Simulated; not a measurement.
# TiRu: reading a single point

```yaml
crystal:
  lattice:
    - [3.07793, 0.00000, 0.00000]
    - [0.00000, 3.07793, 0.00000]
    - [0.00000, 0.00000, 3.07793]
  atoms:
    - { symbol: Ti, position: [0.50000, 0.50000, 0.50000] }
    - { symbol: Ru, position: [0.00000, 0.00000, 0.00000] }
```

Single point with PBE, no spin polarisation. Cutoff 420 eV, PAW datasets, 11×11×11 Γ-centred k mesh, fermi-dirac filling (width 0.1 eV).

Forces: The forces vanish by the symmetry of the sites.
Stress: The pressure is 0.8 GPa (compression positive), so with the atoms held at these fractions the cell would first expand.
Electronic structure: It is a metal, with about 0.5 states/eV a cell as the mean within 0.25 eV of the Fermi level, mostly Ti d (51 %) and Ru d (27 %).
Charges: Bader charges in e: Ti +1.33, Ru -1.33. In the mean Ti gives up most and Ru takes most.

Origin: a database entry at a rescaled volume.

Cost: the run behind this (2 atoms in its input) took 9.9 s (wall time) on one thread (processor not recorded). The program was a development build.
